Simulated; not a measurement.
# VS2 (P-3m1): notebook, part 2 of 2

### Step 4. Single point, PBE, collinear spin, ferromagnetic start

Contents of input.yaml:

```yaml
crystal:
  lattice:
    - [3.2696652275, 0.0, 0.0]
    - [-1.6348326138, 2.8316131489, 0.0]
    - [0.0, 0.0, 5.93307177]
  atoms:
    - { symbol: V, position: [0.0, 0.0, 0.0], spin: 2.0 }
    - { symbol: S, position: [0.3333333333, 0.6666666667, 0.23937667] }
    - { symbol: S, position: [0.6666666667, 0.3333333333, 0.76062333] }
hamiltonian:
  xc: pbe
  pseudopotentials: { kind: paw }
magnetization:
  spin_polarized: true
kpoints:
  mp_grid: { grid: [9, 9, 5] }
scf:
  occupations: { method: gaussian, width: 0.021 }
output:
  forces: true
  stress: true
  eigenvalues: true
  write_density: true
  write_potential: true
  elf: true
  volumetric_format: npy
```

Potentials or basis: built-in PAW.

Launch:

```bash
> dft run input.yaml --threads 2 --pin off --max-ram 5632MiB --backend cpu --events-out ev --progress --plain --runs-dir out
```

Output:

```text
Warning: RAYON_NUM_THREADS=2 ignored (pool sized by the plan → 2); use --threads N
Engine: dft, x86_64-unknown-linux-gnu
Pseudopotentials: kind: paw
Pseudopotential: V, paw, valence charge 13, recommended cutoff 420 eV (normal), V.paw
Pseudopotential: S, paw, valence charge 6, recommended cutoff 420 eV (normal), S.paw
Functional definition: PBE
  parameter kappa = 0.804
  parameter beta = 0.06672455060314922
  exchange = pbe_x(kappa = kappa, mu = beta*pi^2/3)
  correlation = pbe_c(beta = beta)
Crystal: 3 atoms, lattice volume = 54.931 Å³
Basis set: ecut = 420 eV, 1087 PW (Γ), exchange–correlation on 48×48×80 points (8 copies of the dense FFT grid, shifted against one another)
Bands: 18, of which v1, the nominal top of the filled ones, is band 13 counted from 1 (12 counted from 0)
Symmetry: 12 space group operations
Space group: P-3m1 (ITA 164), of the structure as read, at distance tolerance 3.8e-5 Å
Magnetic group: BNS 164.85 (UNI 1315), of the structure as read, at distance tolerance 3.8e-5 Å
k-points: 50 of 405
Non-local potential: V, projectors of the file, l = 0: 3, l = 1: 2, l = 2: 3, l = 3: 1
Non-local potential: S, projectors of the file, l = 0: 2, l = 1: 2, l = 2: 2
PAW form: soft (Blöchl's): semilocal exchange-correlation on the pseudo side does not see the compensation charge
PAW one-centre angular grid: V, 590 points (default); XC on 64 Gauss nodes
PAW one-centre angular grid: S, 110 points (default); XC on 64 Gauss nodes
Initial density: superposition of atomic densities (chi_scale 0.1, normalization cell, long waves kept (reshape's long-wave potential 0.05 eV rms))
[... 23 lines left out ...]
Per-site moments (μB) at R_I (Å): [(0.6875564908856714, 0.9744651339021521), (-0.036027492075014225, 0.9744651339021525), (-0.036027492075014156, 0.9744651339021521)]
Free energy (F): -4719.099967 eV
Harris-Foulkes:  -4719.099967 eV  (|F-HF|=1.33e-9)
Internal energy: -4719.099503 eV  (E = F + TS)
E sigma→0 (E₀):  -4719.099735 eV
Entropy (-TS):   -0.000464 eV (-0.155 meV/atom)
Fermi energy:    8.317763 eV
--- Per-component energies (eV) ---
  E_band       = -245.680406
  E_kinetic    = 548.357264
  E_local      = -2092.219322  (includes V_loc(G=0)·N_el)
  E_nonlocal   = 10.107079
  E_hartree    = 916.946985
  E_xc         = -324.447704
  E_vxc        = -339.947601  (∫ρ·V_xc dr)
  E_paw        = -2312.266863  (= ΣΔE_a)
  E_vpaw       = -205.868417  (= ΣTr[D̂ρ^β])
  E_aug_tail   = 0.000270  (compensation charges beyond the density's cutoff)
  E_ewald      = -1465.577212
  E_smearing   = -0.000464  (= −TS)
  E_closure    = 0.000000  (closes the sum)
  Σ components = -4719.099967   (vs F -4719.099967, Δ=0.00e0)
--- Forces (eV/Å), atoms counted from 1 ---
  atom   1  V     -0.00000000     0.00000000     0.00000000
  atom   2  S     -0.00000000    -0.00000000     0.16389446
  atom   3  S     -0.00000000     0.00000000    -0.16389446
  max |Σ_I F_I| component: 4.63e-18 eV/Å
--- Stress (GPa, compression-positive) ---
       -2.140040      -0.000000      -0.000000
        0.000000      -2.140040       0.000000
       -0.000000       0.000000       2.341816
  P = ⅓ Tr σ = -0.6461 GPa (-6.461 kbar)
--- Band table (eV; the first three rows and the last of 100) ---
  k-point 0 ↑: bands = ["-56.9533", "-30.7751", "-30.7751", "-30.7151", "-6.0980", "-4.4731", "2.4035", "5.1261", "5.1261", "7.6201", "7.6699", "7.6699", "8.0401", "8.4747", "8.4747", "11.3616", "11.3616", "14.6869"]
  k-point 1 ↑: bands = ["-56.9533", "-30.7751", "-30.7751", "-30.7151", "-6.0308", "-4.5973", "2.7114", "5.1318", "5.1318", "6.7898", "7.6676", "7.6676", "8.4408", "8.4408", "8.4593", "11.4190", "11.4190", "14.7103"]
  k-point 2 ↑: bands = ["-56.9533", "-30.7751", "-30.7751", "-30.7151", "-5.8950", "-4.8207", "3.3837", "5.1413", "5.1413", "5.7426", "7.6640", "7.6640", "8.3874", "8.3874", "8.6838", "11.5115", "11.5115", "14.8412"]
  k-point 49 ↓: bands = ["-56.1715", "-30.1187", "-30.1187", "-29.8751", "-3.9079", "-3.9079", "3.4772", "3.4772", "3.8048", "4.9125", "5.6062", "5.6062", "9.3004", "9.4682", "9.4682", "11.3383", "11.3383", "15.9552"]
```

v_z.tsv:

```text
# z_ang	v_es[eV]	v_tot_up[eV]	v_tot_dn[eV]
# format = dft-planar-average/11
# xc	pbe
# density_cutoff_ev	1680
# datasets	V=:simpson_from_first_knot:soft	S=:simpson_from_first_knot:soft
# lattice	3.269665228	0.000000000	0.000000000
# lattice	-1.634832614	2.831613149	0.000000000
# lattice	0.000000000	0.000000000	5.933071770
# sites	3
# site	23	0.000000000	0.000000000	0.000000000
# site	16	-0.000000000	1.887742099	1.420238963
# site	16	1.634832614	0.943871050	4.512832807
0.000000	-9.680034e-1	-1.368937e1	-1.334826e1
0.148327	-8.301584e-1	-1.350125e1	-1.317166e1
0.296654	-4.057226e-1	-1.292787e1	-1.262461e1
0.444980	3.191626e-1	-1.199554e1	-1.171678e1
0.593307	1.138388e0	-1.095759e1	-1.069044e1
0.741634	1.572914e0	-1.036270e1	-1.011113e1
[... 32 lines left out ...]
5.636418	-4.057226e-1	-1.292787e1	-1.262461e1
5.784745	-8.301584e-1	-1.350125e1	-1.317166e1
```

Run time: 1.9 s. Hardware: 2 threads of AMD EPYC 9R45 (Zen 5), shared host; peak memory 0.45 GiB.

Results:

* Free energy: -4719.1000 eV
* Pressure: -0.6 GPa
* Largest force: 0.164 eV/Å
* Band gap on the k mesh: none (metal or under the smearing width)
* Net moment: 0.75 μB per cell
* Absolute moment: 0.97 μB per cell
* Site moments: V +0.69; S -0.04 μB

Forces on the atoms (eV/Å):
```
V    0.000  0.000  0.000
S    0.000  0.000  0.164
S    0.000  0.000 -0.164
```

Levels at points of the mesh, in eV from the Fermi level:
Spin up:
| k point | band 11 | band 12 | band 13 | band 14 | band 15 | band 16 |
| --- | --- | --- | --- | --- | --- | --- |
| (0.00, 0.00, 0.00) | -0.65 | -0.65 | -0.28 | 0.16 | 0.16 | 3.04 |
Spin down:
```
           k point  band 8  band 9  band 10  band 11  band 12  band 13  band 14  band 15  band 16  band 17
(0.00, 0.00, 0.00)   -3.00   -3.00    -0.71     0.09     0.09     0.16     0.16     0.46     3.22     3.22
```

Caveat: this functional lacks dispersion, which binds the layers, so the pressure and a relaxed spacing across them are unreliable.

### Step 5. Single point, PBE, collinear spin, ferromagnetic start

input.yaml: that of step 4 with these lines changed.

```diff
@@ -17,3 +17,3 @@
 scf:
-  occupations: { method: gaussian, width: 0.021 }
+  occupations: { method: gaussian, width: 0.022 }
 output:
```

Launch:

```bash
> dft run input.yaml --threads 2 --pin off --max-ram 5632MiB --backend cpu --events-out ev --progress --plain --runs-dir out
```

It took 1.9 s on 2 threads of AMD EPYC 9R45 (Zen 5), shared host; peak memory 0.45 GiB.

It converged, with:

| Quantity | Value |
| --- | --- |
| Free energy | -4719.1000 eV |
| Pressure | -0.6 GPa |
| Largest force | 0.164 eV/Å |
| Band gap on the k mesh | none (metal or under the smearing width) |
| Net moment | 0.75 μB per cell |
| Absolute moment | 0.97 μB per cell |
| Site moments | V +0.69; S -0.04 μB |

Forces on the atoms (eV/Å):
```
V    0.000  0.000  0.000
S    0.000  0.000  0.164
S    0.000  0.000 -0.164
```

Stress tensor (GPa, compression positive):
```
-2.14  0.00  0.00
 0.00 -2.14  0.00
 0.00  0.00  2.34
```

Levels at points of the mesh, in eV from the Fermi level:
Spin up:
```tsv
k point	band 10	band 11	band 12	band 13	band 14	band 15	band 16	band 17
(0.00, 0.00, 0.00)	-0.70	-0.65	-0.65	-0.28	0.16	0.16	3.04	3.04
```
Spin down:
```csv
k point,band 10,band 11,band 12,band 13,band 14,band 15
"(0.00, 0.00, 0.00)",-0.71,0.09,0.09,0.16,0.16,0.46
```

Caveat: this functional lacks dispersion, which binds the layers, so the pressure and a relaxed spacing across them are unreliable. With open d or f shells a metallic result of PBE can be an artefact of self-interaction; +U or a hybrid may open a gap.

### Step 6. Single point, PBE, collinear spin, ferromagnetic start

input.yaml: that of step 5 with these lines changed.

```diff
@@ -17,3 +17,3 @@
 scf:
-  occupations: { method: gaussian, width: 0.022 }
+  occupations: { method: gaussian, width: 0.023 }
 output:
@@ -22,5 +22 @@
   eigenvalues: true
-  write_density: true
-  write_potential: true
-  elf: true
-  volumetric_format: npy
```

Potentials or basis: built-in PAW.

Launch:

```bash
> dft run input.yaml --threads 2 --pin off --max-ram 5632MiB --backend cpu --events-out ev --progress --plain --runs-dir out
```

It took 1.6 s on 2 threads of AMD EPYC 9R45 (Zen 5), shared host; peak memory 0.44 GiB.

The run converged. Its results:

| Item | Value |
| --- | --- |
| Free energy | -4719.1000 eV |
| Pressure | -0.6 GPa |
| Largest force | 0.164 eV/Å |
| Band gap on the k mesh | none (metal or under the smearing width) |
| Net moment | 0.75 μB per cell |
| Absolute moment | 0.97 μB per cell |
| Site moments | V +0.69; S -0.04 μB |

Forces on the atoms (eV/Å):
```
V    0.000  0.000  0.000
S    0.000  0.000  0.164
S    0.000  0.000 -0.164
```

Stress tensor (GPa, compression positive):
```
-2.14  0.00  0.00
 0.00 -2.14  0.00
 0.00  0.00  2.34
```

Levels at points of the mesh, in eV from the Fermi level:
Spin up:
| k point | band 9 | band 10 | band 11 | band 12 | band 13 | band 14 | band 15 | band 16 | band 17 | band 18 |
| --- | --- | --- | --- | --- | --- | --- | --- | --- | --- | --- |
| (0.00, 0.00, 0.00) | -3.19 | -0.70 | -0.65 | -0.65 | -0.28 | 0.16 | 0.16 | 3.04 | 3.04 | 6.37 |
Spin down:
```tsv
k point	band 9	band 10	band 11	band 12	band 13	band 14	band 15	band 16
(0.00, 0.00, 0.00)	-3.00	-0.71	0.09	0.09	0.16	0.16	0.46	3.22
```

Caveat: this functional lacks dispersion, which binds the layers, so the pressure and a relaxed spacing across them are unreliable.

### Step 7. Summary

| smearing | gap on the mesh (eV) | pressure (GPa) | moment (μB) | largest force (eV/Å) |
| --- | --- | --- | --- | --- |
| gaussian 0.019 eV | none | -0.6 | 0.75 | 0.16 |
| gaussian 0.02 eV | none | -0.6 | 0.75 | 0.16 |
| gaussian 0.021 eV | none | -0.6 | 0.75 | 0.16 |
| gaussian 0.022 eV | none | -0.6 | 0.75 | 0.16 |
| gaussian 0.023 eV | none | -0.6 | 0.75 | 0.16 |

Alike in all rows: task single point; level PBE; potentials or basis built-in PAW; spin collinear, ferromagnetic start; cell as given; k mesh 9 × 9 × 5; cutoff (eV) 420.

Every run on the cell as given and a fine mesh finds a metal.

Caveats: this functional lacks dispersion, which binds the layers, so the pressure and a relaxed spacing across them are unreliable.

Absolute energies hang on the potentials; compare differences alone.
